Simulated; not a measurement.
# YPO4: do the settings matter for the field gradients?

Cell: a COD entry.

Space group I4_1/amd:1 (No. 141); a = 6.8780, c = 6.0360 Å.

```csv
site,Wyckoff,site symmetry,x,y,z
Y,4a,-4m2,0.0000,0.5000,0.2500
P,4b,-4m2,0.0000,0.0000,0.5000
O,16h,.m.,0.5000,0.3140,0.8590
```

One atom of each set is listed; the run and its k-mesh use a cell of 12 atoms with edges of 5.72, 5.72, 5.72 Å.

Reference run. Method: Kohn–Sham DFT, PBE, plane waves and PAW, scalar-relativistic, 420 eV cutoff, Γ-centred 5×5×5 k-points, Fermi–Dirac smearing 0.02 eV.

Q: The input is changed as follows: `crystal.lattice`: [[-3.439, 3.439, 3.018], [3.439, -3.439, 3.018], [3.439, 3.439, -3.018]] → [[-2.7512, 2.7512, 2.4144], [2.7512, -2.7512, 2.4144], [2.7512, 2.7512, -2.4144]]; `scf.max_iter`: not typed → 75. What happens to V_zz (10²¹ V/m²) and η?

A: 

```csv
site,V_zz reference,η reference,V_zz changed,η changed
Y,4.04,0.00,19.39,0.00
P,1.22,0.00,1.27,0.00
O,8.89,0.51,-2.31,0.64
```

The largest change of V_zz is on Y, from 4.04 to 19.39. On O V_xx and V_yy change places (or their axes turn by over 50°), so the two values of η hide a larger change. V_zz changes sign on O (same axis). At these positions the changed run has forces up to 27.8 eV/Å, so its atoms aren't at their own equilibrium. Its pressure is 545 GPa, against 4 GPa in the reference run. SCF iterations: 7 and 6. The changed input holds a lattice far too small, so its numbers aren't properties of the crystal.

On the reference run: At this cell the PBE pressure is 4 GPa (principal stresses up to 9 GPa in size), so with PBE the cell would grow if it were relaxed. The largest force is 1.5 eV/Å, so the atoms aren't at the calculated equilibrium and relaxing them would move these values. Without spin–orbit coupling (the program notes it for Y) the gradients can shift by some per cent, and by up to a factor of two, as the program warns.

Run times: of two timed runs behind this (inputs of 12 atoms), the shorter needed 8 s of wall time and the longer 14 s, on one thread of Arm Neoverse V1. Launch command: `dft run input.yaml --threads 1 --pin off --max-ram 2560MiB --backend cpu --events-out ev --progress --plain --runs-dir out`. The hosts were shared, so the times are rough. The program was a development build.
